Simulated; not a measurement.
Does Li2ZrO3 in C2/c form from Li2O and ZrO2?

Plane-wave DFT with scalar-relativistic PAW potentials, cutoff 420 eV, Γ-centred meshes chosen by cell and gap, Gaussian smearing with energies taken to zero width. Every cell was relaxed (cell and atoms) in a run of its own, within the symmetry of its start. Functional: PBE.

The ternary relaxed to C2/c, 12 atoms in the computed cell, a = 5.455 Å, b = 9.075 Å, c = 5.455 Å, β = 112.8°; sites (symmetry × multiplicity) Li 2 × 4 + 2 × 4, Zr 2 × 4, O -1 × 4 + 1 × 8.

Total energies hold large constants for each element; a whole number of eV per atom of each element is taken off below, which cancels in a balanced reaction.

| compound | lowest structure computed | structures tried | V (Å³/atom) | gap on mesh (eV) | E (eV per formula unit, common shift removed) |
| --- | --- | --- | --- | --- | --- |
| Li2ZrO3 | C2/c | 1 | 10.37 | 3.94 | -15.5172 |
| Li2O | Fm-3m | 7 | 8.25 | 4.98 | -4.8627 |
| ZrO2 | P2_1/c | 16 | 12.02 | 3.65 | -10.0339 |

Q: Balance the reaction and work out its energy at 0 K.

A: The balance is Li2O + ZrO2 → Li2ZrO3. ΔE = -0.621 eV per formula unit, -103 meV/atom, and the volume changes by 2.4 %. The ternary lies below these binaries, so it can form from them; whether it is stable also hangs on other ternaries and on other oxidation states, which this balance leaves out. Against the elements it is bound by 2.73 eV/atom, 26 times the size of this reaction energy: most of the binding is already in the binaries, and stability is decided by the small rest. A lower form of a binary that wasn't tried would raise the value, and a lower form of the ternary would lower it.

Run times: 6 timed runs behind this took 3.3 to 93 s of wall time each (median 25 s), on 1 to 8 threads of various Arm Neoverse and Intel Xeon processors (where recorded). Launch command of the longest: `dft run input.yaml --threads 2 --pin off --max-ram 4096MiB --backend cpu --events-out ev --progress --plain --runs-dir out`. Some hosts were shared with other jobs. The program was a development build.
